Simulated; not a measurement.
**LiBr: the effect of functional**

Crystal: LiBr.

```xyz
2
Lattice="0.0000 2.7135 2.7135 2.7135 0.0000 2.7135 2.7135 2.7135 0.0000" Properties=species:S:1:pos:R:3 pbc="T T T"
Br    2.7135    2.7135    2.7135
Li    0.0000    0.0000    0.0000
```

The cell isn't the ideal one: volume scaled by 0.96.

Alike in all runs:

- Program: an electronic-structure code
- Task: single point
- Potentials or basis: built-in PAW
- k mesh: 8 × 8 × 8
- Occupations: fermi-dirac, width 0.05 eV
- Spin: no spin polarisation

```tsv
functional	cutoff	gap on the mesh (eV)	pressure (GPa)
LDA	420 eV (not typed: the program's choice for these potentials)	?	?
PBEsol	420 eV (not typed: the program's choice for these potentials)	4.95	-0.3
r2SCAN	500 eV (not typed: the program's choice for these potentials)	6.02	0.9
```

Problem. What does the run with functional LDA give?

Solution. gap on the mesh 4.83 eV; pressure -1.9 GPa.

Caveats: the PAW data sets come from PBE, with cores solved anew for the run's functional, which leaves a small shift of forces and pressure.

A k mesh can miss the band edges.

Runs at the PBE level aren't shown here.

Wall times with 2 atoms in the input: LDA single point, 0.45 s; PBEsol single point, 0.48 s; r2SCAN single point, 1.2 s. They ran on 2 threads of Arm Neoverse V2. The times give a sense of scale, and aren't a controlled comparison. The hosts were shared, so the times are rough. The program was a development build.
